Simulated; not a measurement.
Band table of GdTiSi

```xyz
6
Lattice="4.0460 0.0000 0.0000 0.0000 4.0460 0.0000 0.0000 0.0000 7.6400" Properties=species:S:1:pos:R:3 pbc="T T T"
Gd    2.0230    0.0000    4.9736
Gd    0.0000    2.0230    2.6664
Ti    0.0000    0.0000    0.0000
Ti    2.0230    2.0230    0.0000
Si    2.0230    0.0000    1.8642
Si    0.0000    2.0230    5.7758
```

Atoms are numbered in the order listed.

The cell is COD entry 1521559, as deposited and not checked against the literature; nothing was relaxed.

Semilocal functionals without a Hubbard term describe localised f shells poorly; where the shell is localised, the real material differs.

Other magnetic orders may lie lower; this is the state that the run reached.

Spin–orbit coupling is left out, though it moves levels of the heavy atoms by tenths of an eV or more.

Method: DFT, PBE, all-electron LAPW, scalar-relativistic.

Sampling and basis: a Γ-centred 8×8×4 k mesh, Fermi–Dirac smearing of 0.05 eV, basis error target 1 meV/atom, spin-polarised from start moments Gd1 7, Gd2 7 μB, ending with a cell moment of 13.89 μB.

Path points, in fractions of the reciprocal vectors: Γ (0.000, 0.000, 0.000), X (0.000, 0.500, 0.000), M (0.500, 0.500, 0.000), Z (0.000, 0.000, 0.500), R (0.000, 0.500, 0.500), A (0.500, 0.500, 0.500). Levels in eV from the Fermi level, spin up; bands 37 to 76, counted from the lowest band of the run. The gap is zero.

```
# k(1/Å) point b37 b38 b39 b40 b41 b42 b43 b44 b45 b46 b47 b48 b49 b50 b51 b52 b53 b54 b55 b56 b57 b58 b59 b60 b61 b62 b63 b64 b65 b66 b67 b68 b69 b70 b71 b72 b73 b74 b75 b76
0.000 Γ -22.07 -21.92 -21.92 -21.92 -8.59 -7.45 -4.21 -4.20 -4.20 -4.18 -4.18 -4.18 -4.17 -4.16 -4.15 -4.13 -4.13 -4.12 -4.12 -4.11 -3.95 -2.27 -1.48 -1.48 -1.38 -1.00 -0.32 0.03 0.13 0.13 0.58 1.45 1.45 2.32 2.33 2.43 2.82 2.82 3.23 3.29
0.097 - -22.07 -21.93 -21.93 -21.92 -8.55 -7.43 -4.21 -4.21 -4.20 -4.18 -4.18 -4.18 -4.16 -4.16 -4.15 -4.13 -4.12 -4.12 -4.12 -4.11 -3.92 -2.25 -1.58 -1.49 -1.43 -1.00 -0.30 0.06 0.10 0.14 0.61 1.36 1.38 2.16 2.38 2.48 2.71 2.83 3.11 3.20
0.194 - -22.07 -21.94 -21.93 -21.91 -8.44 -7.36 -4.21 -4.21 -4.20 -4.18 -4.18 -4.18 -4.17 -4.16 -4.15 -4.13 -4.13 -4.12 -4.11 -4.11 -3.82 -2.23 -1.82 -1.57 -1.51 -1.01 -0.24 -0.03 0.11 0.19 0.68 1.17 1.21 1.89 2.52 2.55 2.56 2.84 2.91 3.09
0.291 - -22.06 -21.95 -21.93 -21.90 -8.26 -7.25 -4.22 -4.21 -4.19 -4.18 -4.18 -4.17 -4.17 -4.16 -4.15 -4.13 -4.13 -4.12 -4.11 -4.11 -3.67 -2.30 -2.11 -1.72 -1.54 -0.99 -0.25 -0.14 0.12 0.26 0.72 1.05 1.09 1.66 2.42 2.61 2.63 2.78 2.93 3.05
0.388 - -22.04 -21.96 -21.94 -21.90 -8.02 -7.13 -4.22 -4.21 -4.19 -4.18 -4.18 -4.17 -4.16 -4.16 -4.15 -4.14 -4.13 -4.12 -4.11 -4.11 -3.53 -2.58 -2.37 -1.74 -1.57 -0.94 -0.55 -0.01 0.06 0.26 0.68 1.01 1.15 1.51 2.27 2.61 2.66 2.79 3.03 3.18
0.485 - -22.03 -21.96 -21.95 -21.90 -7.74 -7.01 -4.23 -4.21 -4.18 -4.18 -4.17 -4.17 -4.16 -4.16 -4.15 -4.14 -4.12 -4.12 -4.11 -4.11 -3.47 -2.95 -2.48 -1.73 -1.59 -0.84 -0.83 -0.07 0.15 0.18 0.59 1.00 1.40 1.44 2.11 2.37 2.72 3.04 3.28 3.30
0.582 - -22.01 -21.96 -21.96 -21.91 -7.46 -6.92 -4.23 -4.21 -4.19 -4.18 -4.17 -4.16 -4.16 -4.16 -4.15 -4.13 -4.12 -4.12 -4.12 -4.11 -3.54 -3.30 -2.38 -1.76 -1.59 -1.11 -0.70 -0.22 0.11 0.33 0.48 0.95 1.44 1.64 1.95 2.12 2.85 3.23 3.24 3.43
0.679 - -22.00 -21.97 -21.94 -21.92 -7.19 -6.91 -4.22 -4.20 -4.19 -4.18 -4.17 -4.17 -4.17 -4.16 -4.14 -4.13 -4.13 -4.12 -4.12 -4.12 -3.64 -3.55 -2.19 -1.84 -1.56 -1.32 -0.57 -0.36 0.13 0.37 0.52 0.85 1.52 1.74 1.79 1.92 3.10 3.27 3.31 3.65
0.776 X -21.98 -21.98 -21.93 -21.93 -7.00 -7.00 -4.20 -4.20 -4.19 -4.19 -4.17 -4.17 -4.16 -4.16 -4.13 -4.13 -4.13 -4.13 -4.12 -4.12 -3.66 -3.66 -1.99 -1.99 -1.46 -1.46 -0.48 -0.48 0.24 0.24 0.70 0.70 1.64 1.64 1.80 1.80 3.27 3.27 3.42 3.42
0.874 - -21.99 -21.99 -21.93 -21.93 -7.00 -7.00 -4.20 -4.20 -4.19 -4.19 -4.17 -4.17 -4.16 -4.16 -4.13 -4.13 -4.13 -4.13 -4.12 -4.12 -3.61 -3.61 -2.04 -2.04 -1.44 -1.44 -0.49 -0.49 0.17 0.17 0.73 0.73 1.64 1.64 1.84 1.84 3.21 3.21 3.47 3.47
0.971 - -22.01 -22.01 -21.93 -21.93 -6.99 -6.99 -4.19 -4.19 -4.19 -4.19 -4.17 -4.17 -4.16 -4.16 -4.13 -4.13 -4.13 -4.13 -4.12 -4.12 -3.49 -3.49 -2.17 -2.17 -1.41 -1.41 -0.51 -0.51 0.02 0.02 0.76 0.76 1.69 1.69 1.91 1.91 3.17 3.17 3.55 3.55
1.068 - -22.02 -22.02 -21.93 -21.93 -6.99 -6.99 -4.19 -4.19 -4.19 -4.19 -4.17 -4.17 -4.15 -4.15 -4.14 -4.14 -4.12 -4.12 -4.12 -4.12 -3.30 -3.30 -2.31 -2.31 -1.40 -1.40 -0.52 -0.52 -0.16 -0.16 0.74 0.74 1.78 1.78 2.00 2.00 3.20 3.20 3.63 3.63
1.165 - -22.04 -22.04 -21.94 -21.94 -6.99 -6.99 -4.19 -4.19 -4.18 -4.18 -4.16 -4.16 -4.15 -4.15 -4.14 -4.14 -4.13 -4.13 -4.12 -4.12 -3.09 -3.09 -2.41 -2.41 -1.42 -1.42 -0.50 -0.50 -0.33 -0.33 0.67 0.67 1.85 1.85 2.12 2.12 3.27 3.27 3.74 3.74
1.262 - -22.04 -22.04 -21.95 -21.95 -6.98 -6.98 -4.18 -4.18 -4.17 -4.17 -4.16 -4.16 -4.14 -4.14 -4.14 -4.14 -4.13 -4.13 -4.12 -4.12 -2.95 -2.95 -2.39 -2.39 -1.49 -1.49 -0.46 -0.46 -0.43 -0.43 0.56 0.56 1.86 1.86 2.27 2.27 3.38 3.38 3.86 3.86
1.359 - -22.04 -22.04 -21.97 -21.97 -6.98 -6.98 -4.17 -4.17 -4.17 -4.17 -4.16 -4.16 -4.14 -4.14 -4.14 -4.14 -4.13 -4.13 -4.12 -4.12 -2.92 -2.92 -2.24 -2.24 -1.58 -1.58 -0.49 -0.49 -0.40 -0.40 0.46 0.46 1.84 1.84 2.40 2.40 3.54 3.54 3.97 3.97
1.456 - -22.02 -22.02 -21.98 -21.98 -6.99 -6.99 -4.17 -4.17 -4.17 -4.17 -4.16 -4.16 -4.14 -4.14 -4.13 -4.13 -4.13 -4.13 -4.12 -4.12 -2.94 -2.94 -2.06 -2.06 -1.68 -1.68 -0.48 -0.48 -0.37 -0.37 0.39 0.39 1.81 1.81 2.47 2.47 3.71 3.71 4.04 4.04
1.553 M -22.01 -22.01 -22.00 -22.00 -6.99 -6.99 -4.17 -4.17 -4.17 -4.17 -4.16 -4.16 -4.14 -4.14 -4.13 -4.13 -4.13 -4.13 -4.12 -4.12 -2.95 -2.95 -1.97 -1.97 -1.75 -1.75 -0.46 -0.46 -0.37 -0.37 0.37 0.37 1.79 1.79 2.49 2.49 3.80 3.80 4.06 4.06
1.690 - -22.04 -22.01 -22.00 -21.97 -7.01 -6.96 -4.17 -4.17 -4.17 -4.17 -4.16 -4.16 -4.14 -4.14 -4.14 -4.13 -4.13 -4.13 -4.12 -4.12 -2.97 -2.89 -2.17 -2.05 -1.75 -1.58 -0.48 -0.47 -0.42 -0.36 0.39 0.44 1.80 1.84 2.41 2.48 3.53 3.75 4.01 4.04
1.827 - -22.07 -22.00 -21.99 -21.93 -7.11 -6.91 -4.19 -4.18 -4.17 -4.17 -4.16 -4.16 -4.15 -4.15 -4.15 -4.13 -4.13 -4.13 -4.12 -4.11 -2.98 -2.72 -2.37 -2.29 -1.76 -1.47 -0.53 -0.48 -0.45 -0.32 0.43 0.67 1.78 1.96 2.18 2.47 3.14 3.61 3.94 3.99
1.965 - -22.10 -21.99 -21.99 -21.91 -7.32 -6.89 -4.21 -4.18 -4.18 -4.18 -4.17 -4.17 -4.16 -4.15 -4.15 -4.14 -4.13 -4.13 -4.12 -4.10 -2.94 -2.61 -2.48 -2.38 -1.76 -1.53 -0.60 -0.51 -0.45 0.02 0.42 1.02 1.64 1.84 2.17 2.42 2.97 3.44 3.87 3.89
2.102 - -22.11 -21.98 -21.97 -21.90 -7.63 -6.96 -4.22 -4.19 -4.19 -4.19 -4.17 -4.17 -4.16 -4.15 -4.14 -4.14 -4.13 -4.12 -4.12 -4.10 -3.06 -2.68 -2.21 -2.12 -1.73 -1.69 -0.63 -0.43 -0.33 0.26 0.49 1.40 1.46 1.47 2.35 2.42 2.88 3.26 3.63 3.83
2.239 - -22.11 -21.97 -21.95 -21.89 -7.98 -7.11 -4.22 -4.20 -4.19 -4.19 -4.18 -4.17 -4.17 -4.15 -4.15 -4.13 -4.13 -4.12 -4.12 -4.10 -3.39 -2.40 -2.00 -1.93 -1.67 -1.51 -0.64 -0.26 -0.13 0.17 0.88 1.12 1.30 1.55 2.39 2.70 2.71 3.01 3.30 3.60
2.377 - -22.10 -21.95 -21.94 -21.90 -8.30 -7.28 -4.21 -4.21 -4.19 -4.19 -4.19 -4.17 -4.17 -4.15 -4.15 -4.13 -4.13 -4.12 -4.12 -4.11 -3.68 -2.14 -2.02 -1.68 -1.59 -1.11 -0.41 -0.22 0.09 0.14 0.84 1.17 1.38 1.42 2.53 2.61 2.70 2.96 3.05 3.39
2.514 - -22.08 -21.93 -21.93 -21.91 -8.51 -7.40 -4.21 -4.21 -4.20 -4.18 -4.18 -4.18 -4.16 -4.16 -4.15 -4.13 -4.13 -4.12 -4.12 -4.11 -3.88 -2.23 -1.65 -1.51 -1.47 -1.01 -0.28 0.01 0.09 0.16 0.65 1.26 1.39 1.99 2.43 2.51 2.66 2.87 3.16 3.28
2.651 Γ -22.07 -21.92 -21.92 -21.92 -8.59 -7.45 -4.21 -4.20 -4.20 -4.18 -4.18 -4.18 -4.17 -4.16 -4.15 -4.13 -4.13 -4.12 -4.12 -4.11 -3.95 -2.27 -1.48 -1.48 -1.38 -1.00 -0.32 0.03 0.13 0.13 0.58 1.45 1.45 2.32 2.33 2.43 2.82 2.82 3.23 3.29
2.702 - -22.07 -21.92 -21.92 -21.92 -8.58 -7.46 -4.21 -4.20 -4.20 -4.18 -4.18 -4.18 -4.17 -4.16 -4.15 -4.13 -4.13 -4.12 -4.12 -4.11 -3.95 -2.29 -1.48 -1.48 -1.37 -0.98 -0.32 0.06 0.12 0.12 0.55 1.46 1.46 2.31 2.35 2.47 2.80 2.80 3.23 3.31
2.754 - -22.07 -21.92 -21.92 -21.92 -8.55 -7.50 -4.21 -4.20 -4.20 -4.18 -4.18 -4.18 -4.17 -4.16 -4.15 -4.13 -4.13 -4.12 -4.12 -4.11 -3.95 -2.38 -1.47 -1.47 -1.35 -0.93 -0.32 0.09 0.09 0.13 0.45 1.49 1.49 2.29 2.40 2.58 2.74 2.74 3.23 3.35
2.805 - -22.07 -21.92 -21.92 -21.92 -8.50 -7.56 -4.21 -4.20 -4.20 -4.18 -4.18 -4.18 -4.17 -4.15 -4.15 -4.12 -4.12 -4.12 -4.12 -4.11 -3.94 -2.50 -1.45 -1.45 -1.30 -0.84 -0.31 0.05 0.05 0.22 0.31 1.52 1.52 2.26 2.50 2.65 2.65 2.74 3.23 3.39
2.857 - -22.07 -21.92 -21.92 -21.92 -8.44 -7.63 -4.21 -4.20 -4.20 -4.18 -4.18 -4.18 -4.17 -4.15 -4.15 -4.12 -4.12 -4.12 -4.12 -4.11 -3.92 -2.64 -1.43 -1.43 -1.24 -0.73 -0.31 0.00 0.00 0.16 0.29 1.58 1.58 2.23 2.54 2.54 2.64 2.92 3.23 3.43
2.908 - -22.07 -21.92 -21.92 -21.92 -8.36 -7.72 -4.21 -4.20 -4.20 -4.18 -4.18 -4.18 -4.16 -4.15 -4.15 -4.12 -4.12 -4.12 -4.12 -4.11 -3.88 -2.78 -1.42 -1.42 -1.18 -0.61 -0.31 -0.05 -0.05 0.00 0.35 1.65 1.65 2.20 2.41 2.41 2.81 3.08 3.23 3.46
2.959 - -22.07 -21.93 -21.92 -21.92 -8.27 -7.83 -4.21 -4.20 -4.20 -4.18 -4.18 -4.18 -4.16 -4.15 -4.15 -4.12 -4.12 -4.12 -4.12 -4.11 -3.84 -2.91 -1.40 -1.40 -1.11 -0.50 -0.30 -0.13 -0.09 -0.09 0.37 1.72 1.72 2.17 2.30 2.30 2.99 3.22 3.24 3.49
3.011 - -22.07 -21.93 -21.92 -21.92 -8.18 -7.93 -4.21 -4.20 -4.20 -4.19 -4.19 -4.18 -4.16 -4.16 -4.16 -4.12 -4.12 -4.12 -4.12 -4.11 -3.80 -3.01 -1.39 -1.39 -1.05 -0.42 -0.30 -0.23 -0.12 -0.12 0.38 1.80 1.80 2.15 2.20 2.20 3.15 3.23 3.32 3.51
3.062 Z -22.07 -21.93 -21.92 -21.92 -8.11 -8.00 -4.21 -4.20 -4.20 -4.19 -4.19 -4.18 -4.16 -4.16 -4.16 -4.12 -4.12 -4.12 -4.12 -4.11 -3.79 -3.04 -1.38 -1.38 -1.03 -0.39 -0.30 -0.27 -0.13 -0.13 0.38 1.83 1.83 2.15 2.15 2.15 3.21 3.23 3.35 3.52
3.159 - -22.07 -21.93 -21.92 -21.92 -8.08 -7.96 -4.21 -4.21 -4.20 -4.19 -4.18 -4.18 -4.16 -4.16 -4.16 -4.12 -4.12 -4.12 -4.12 -4.11 -3.74 -3.04 -1.48 -1.37 -0.96 -0.68 -0.37 -0.29 -0.21 0.27 0.36 1.70 1.83 2.09 2.10 2.24 3.20 3.23 3.35 3.48
3.256 - -22.07 -21.94 -21.93 -21.92 -7.99 -7.86 -4.21 -4.21 -4.20 -4.19 -4.18 -4.18 -4.17 -4.16 -4.15 -4.13 -4.13 -4.12 -4.12 -4.12 -3.62 -3.08 -1.71 -1.34 -1.09 -0.84 -0.40 -0.35 -0.26 0.31 0.71 1.42 1.85 1.99 1.99 2.39 3.10 3.18 3.39 3.49
3.353 - -22.06 -21.95 -21.93 -21.91 -7.85 -7.70 -4.22 -4.21 -4.19 -4.19 -4.18 -4.18 -4.17 -4.16 -4.15 -4.13 -4.13 -4.12 -4.12 -4.12 -3.43 -3.18 -2.02 -1.39 -1.31 -0.74 -0.64 -0.33 -0.21 0.31 1.11 1.15 1.83 1.86 1.93 2.49 2.94 2.99 3.31 3.45
3.450 - -22.04 -21.96 -21.94 -21.90 -7.67 -7.50 -4.23 -4.21 -4.18 -4.18 -4.18 -4.17 -4.16 -4.16 -4.15 -4.14 -4.13 -4.12 -4.12 -4.11 -3.38 -3.22 -2.37 -1.53 -1.29 -0.88 -0.69 -0.33 -0.13 0.41 0.98 1.44 1.63 1.70 2.07 2.42 2.71 2.72 3.12 3.52
3.548 - -22.03 -21.96 -21.95 -21.90 -7.46 -7.28 -4.24 -4.21 -4.18 -4.18 -4.17 -4.17 -4.16 -4.16 -4.15 -4.14 -4.12 -4.12 -4.12 -4.11 -3.64 -3.15 -2.57 -1.57 -1.31 -1.09 -0.68 -0.34 -0.03 0.59 0.93 1.39 1.51 1.67 2.16 2.21 2.41 2.48 3.12 3.66
3.645 - -22.01 -21.96 -21.95 -21.91 -7.24 -7.08 -4.25 -4.20 -4.18 -4.18 -4.18 -4.16 -4.16 -4.16 -4.15 -4.14 -4.12 -4.12 -4.11 -4.11 -3.88 -3.40 -2.39 -1.58 -1.35 -1.25 -0.66 -0.39 0.13 0.79 1.01 1.12 1.31 1.77 1.93 2.10 2.21 2.28 3.38 3.90
3.742 - -22.00 -21.97 -21.94 -21.92 -7.06 -6.96 -4.25 -4.21 -4.18 -4.18 -4.17 -4.17 -4.17 -4.15 -4.14 -4.13 -4.13 -4.12 -4.12 -4.11 -3.99 -3.71 -2.10 -1.66 -1.39 -1.35 -0.62 -0.46 0.34 0.85 0.95 1.15 1.17 1.65 1.76 1.92 2.15 2.19 3.80 4.04
3.839 R -21.98 -21.98 -21.93 -21.93 -6.95 -6.95 -4.25 -4.25 -4.18 -4.18 -4.17 -4.17 -4.15 -4.15 -4.13 -4.13 -4.13 -4.13 -4.12 -4.12 -3.92 -3.92 -1.83 -1.83 -1.40 -1.40 -0.55 -0.55 0.58 0.58 1.05 1.05 1.39 1.39 1.79 1.79 2.15 2.15 4.17 4.17
3.936 - -21.99 -21.99 -21.93 -21.93 -6.95 -6.95 -4.24 -4.24 -4.18 -4.18 -4.17 -4.17 -4.15 -4.15 -4.13 -4.13 -4.13 -4.13 -4.12 -4.12 -3.89 -3.89 -1.85 -1.85 -1.41 -1.41 -0.54 -0.54 0.50 0.50 1.11 1.11 1.29 1.29 1.86 1.86 2.22 2.22 4.16 4.16
4.033 - -22.01 -22.01 -21.93 -21.93 -6.95 -6.95 -4.22 -4.22 -4.18 -4.18 -4.17 -4.17 -4.15 -4.15 -4.13 -4.13 -4.13 -4.13 -4.12 -4.12 -3.81 -3.81 -1.87 -1.87 -1.44 -1.44 -0.53 -0.53 0.29 0.29 1.05 1.05 1.32 1.32 1.99 1.99 2.36 2.36 4.21 4.21
4.130 - -22.02 -22.02 -21.93 -21.93 -6.95 -6.95 -4.20 -4.20 -4.18 -4.18 -4.17 -4.17 -4.15 -4.15 -4.13 -4.13 -4.12 -4.12 -4.12 -4.12 -3.68 -3.68 -1.87 -1.87 -1.50 -1.50 -0.50 -0.50 0.05 0.05 0.82 0.82 1.56 1.56 2.10 2.10 2.51 2.51 4.31 4.31
4.227 - -22.04 -22.04 -21.94 -21.94 -6.96 -6.96 -4.19 -4.19 -4.18 -4.18 -4.17 -4.17 -4.15 -4.15 -4.13 -4.13 -4.12 -4.12 -4.12 -4.12 -3.53 -3.53 -1.84 -1.84 -1.58 -1.58 -0.44 -0.44 -0.18 -0.18 0.60 0.60 1.78 1.78 2.19 2.19 2.65 2.65 4.42 4.42
4.324 - -22.04 -22.04 -21.95 -21.95 -6.97 -6.97 -4.18 -4.18 -4.17 -4.17 -4.16 -4.16 -4.15 -4.15 -4.13 -4.13 -4.12 -4.12 -4.12 -4.12 -3.36 -3.36 -1.78 -1.78 -1.65 -1.65 -0.38 -0.38 -0.37 -0.37 0.42 0.42 1.88 1.88 2.31 2.31 2.85 2.85 4.45 4.45
4.421 - -22.04 -22.04 -21.97 -21.97 -6.98 -6.98 -4.17 -4.17 -4.17 -4.17 -4.16 -4.16 -4.14 -4.14 -4.13 -4.13 -4.12 -4.12 -4.12 -4.12 -3.22 -3.22 -1.80 -1.80 -1.63 -1.63 -0.50 -0.50 -0.34 -0.34 0.30 0.30 1.87 1.87 2.41 2.41 3.14 3.14 4.36 4.36
4.518 - -22.03 -22.03 -21.98 -21.98 -6.99 -6.99 -4.17 -4.17 -4.16 -4.16 -4.16 -4.16 -4.14 -4.14 -4.13 -4.13 -4.12 -4.12 -4.12 -4.12 -3.11 -3.11 -1.87 -1.87 -1.57 -1.57 -0.56 -0.56 -0.35 -0.35 0.25 0.25 1.85 1.85 2.46 2.46 3.49 3.49 4.18 4.18
4.615 A -22.01 -22.01 -22.00 -22.00 -6.99 -6.99 -4.17 -4.17 -4.16 -4.16 -4.16 -4.16 -4.14 -4.14 -4.13 -4.13 -4.13 -4.13 -4.12 -4.12 -3.07 -3.07 -1.89 -1.89 -1.54 -1.54 -0.58 -0.58 -0.37 -0.37 0.25 0.25 1.84 1.84 2.48 2.48 3.74 3.74 3.98 3.98
4.752 - -22.04 -22.01 -22.00 -21.97 -6.99 -6.99 -4.18 -4.17 -4.17 -4.17 -4.16 -4.16 -4.14 -4.14 -4.13 -4.13 -4.12 -4.12 -4.12 -4.11 -3.24 -3.01 -1.97 -1.76 -1.63 -1.55 -0.55 -0.53 -0.37 -0.31 0.19 0.32 1.85 1.88 2.44 2.46 3.14 3.70 4.00 4.36
4.890 - -22.08 -22.00 -21.99 -21.93 -7.01 -6.99 -4.18 -4.18 -4.17 -4.17 -4.17 -4.16 -4.15 -4.15 -4.14 -4.13 -4.12 -4.12 -4.12 -4.11 -3.46 -2.85 -2.26 -1.74 -1.66 -1.59 -0.43 -0.35 -0.35 -0.21 0.11 0.53 1.90 1.99 2.34 2.41 2.50 3.61 3.96 4.46
5.027 - -22.10 -21.99 -21.99 -21.91 -7.13 -7.06 -4.20 -4.19 -4.18 -4.17 -4.17 -4.16 -4.15 -4.15 -4.15 -4.13 -4.13 -4.12 -4.12 -4.11 -3.45 -2.66 -2.59 -1.84 -1.66 -1.63 -0.39 -0.35 -0.31 0.13 0.15 0.85 2.01 2.08 2.09 2.30 2.33 3.50 3.81 4.14
5.164 - -22.11 -21.98 -21.97 -21.90 -7.35 -7.22 -4.22 -4.20 -4.18 -4.18 -4.18 -4.17 -4.16 -4.15 -4.15 -4.14 -4.13 -4.12 -4.12 -4.12 -3.26 -2.94 -2.25 -2.11 -1.66 -1.45 -0.39 -0.34 -0.33 0.12 0.62 1.20 1.65 2.06 2.26 2.39 2.48 3.42 3.62 3.78
5.301 - -22.11 -21.97 -21.95 -21.90 -7.63 -7.48 -4.22 -4.20 -4.19 -4.18 -4.18 -4.18 -4.17 -4.15 -4.14 -4.13 -4.13 -4.12 -4.12 -4.12 -3.24 -3.05 -2.08 -1.84 -1.65 -1.16 -0.51 -0.31 -0.27 0.09 1.10 1.34 1.42 2.01 2.21 2.66 2.74 3.32 3.40 3.59
5.439 - -22.10 -21.95 -21.94 -21.91 -7.88 -7.74 -4.21 -4.20 -4.20 -4.19 -4.18 -4.18 -4.18 -4.15 -4.15 -4.13 -4.13 -4.12 -4.12 -4.12 -3.48 -3.06 -1.73 -1.58 -1.36 -0.83 -0.70 -0.24 -0.22 0.16 1.03 1.36 1.57 1.95 2.19 2.61 2.99 3.27 3.31 3.45
5.576 - -22.08 -21.93 -21.93 -21.92 -8.05 -7.93 -4.21 -4.21 -4.20 -4.19 -4.18 -4.18 -4.17 -4.16 -4.16 -4.12 -4.12 -4.12 -4.12 -4.12 -3.70 -3.05 -1.47 -1.46 -0.91 -0.82 -0.54 -0.28 -0.14 0.32 0.44 1.58 1.87 1.96 2.16 2.32 3.17 3.25 3.34 3.45
5.713 Z -22.07 -21.93 -21.92 -21.92 -8.11 -8.00 -4.21 -4.20 -4.20 -4.19 -4.19 -4.18 -4.16 -4.16 -4.16 -4.12 -4.12 -4.12 -4.12 -4.11 -3.79 -3.04 -1.38 -1.38 -1.03 -0.39 -0.30 -0.27 -0.13 -0.13 0.38 1.83 1.83 2.15 2.15 2.15 3.21 3.23 3.35 3.52
5.823 - -22.07 -21.93 -21.92 -21.92 -8.14 -7.90 -4.21 -4.21 -4.20 -4.19 -4.18 -4.18 -4.16 -4.16 -4.16 -4.12 -4.12 -4.12 -4.12 -4.11 -3.76 -3.01 -1.48 -1.38 -1.01 -0.63 -0.39 -0.29 -0.20 0.27 0.37 1.67 1.78 2.12 2.16 2.25 3.17 3.20 3.31 3.48
5.933 - -22.07 -21.94 -21.93 -21.91 -8.14 -7.71 -4.21 -4.21 -4.20 -4.19 -4.18 -4.18 -4.17 -4.15 -4.15 -4.13 -4.13 -4.12 -4.12 -4.11 -3.69 -2.93 -1.73 -1.37 -1.23 -0.67 -0.42 -0.34 -0.25 0.31 0.73 1.35 1.64 2.07 2.22 2.35 2.98 3.12 3.23 3.52
6.043 - -22.06 -21.95 -21.93 -21.91 -8.06 -7.48 -4.22 -4.21 -4.19 -4.19 -4.18 -4.18 -4.17 -4.15 -4.14 -4.14 -4.13 -4.12 -4.12 -4.11 -3.59 -2.86 -2.06 -1.49 -1.40 -0.63 -0.50 -0.41 -0.19 0.30 1.06 1.10 1.46 1.97 2.31 2.33 2.58 2.98 3.23 3.46
6.153 - -22.04 -21.96 -21.94 -21.90 -7.90 -7.26 -4.23 -4.21 -4.18 -4.18 -4.18 -4.17 -4.16 -4.15 -4.15 -4.14 -4.13 -4.12 -4.11 -4.11 -3.54 -2.78 -2.45 -1.61 -1.46 -0.69 -0.68 -0.33 -0.06 0.36 0.89 1.18 1.34 1.81 2.17 2.33 2.48 2.85 3.27 3.46
6.262 - -22.03 -21.96 -21.95 -21.90 -7.68 -7.06 -4.23 -4.21 -4.18 -4.18 -4.17 -4.16 -4.16 -4.16 -4.15 -4.14 -4.12 -4.12 -4.11 -4.11 -3.56 -2.89 -2.62 -1.64 -1.53 -0.89 -0.73 -0.31 0.11 0.40 0.80 0.85 1.50 1.64 2.02 2.34 2.48 2.97 3.30 3.40
6.372 - -22.01 -21.96 -21.95 -21.91 -7.44 -6.93 -4.23 -4.21 -4.19 -4.18 -4.17 -4.17 -4.16 -4.16 -4.15 -4.14 -4.12 -4.12 -4.11 -4.11 -3.63 -3.27 -2.41 -1.70 -1.57 -1.11 -0.67 -0.34 0.30 0.32 0.54 0.88 1.51 1.66 1.89 2.11 2.73 3.18 3.30 3.41
6.482 - -22.00 -21.97 -21.94 -21.92 -7.19 -6.91 -4.22 -4.20 -4.19 -4.18 -4.17 -4.17 -4.17 -4.16 -4.14 -4.13 -4.13 -4.12 -4.12 -4.12 -3.66 -3.54 -2.19 -1.83 -1.55 -1.32 -0.57 -0.39 0.18 0.38 0.51 0.84 1.51 1.75 1.77 1.92 3.05 3.28 3.29 3.65
6.592 X -21.98 -21.98 -21.93 -21.93 -7.00 -7.00 -4.20 -4.20 -4.19 -4.19 -4.17 -4.17 -4.16 -4.16 -4.13 -4.13 -4.13 -4.13 -4.12 -4.12 -3.66 -3.66 -1.99 -1.99 -1.46 -1.46 -0.48 -0.48 0.24 0.24 0.70 0.70 1.64 1.64 1.80 1.80 3.27 3.27 3.42 3.42
```

Cost: the run behind this (6 atoms in its input) took 4.4 min of wall time on 2 threads (processor not recorded). The program was a development build.
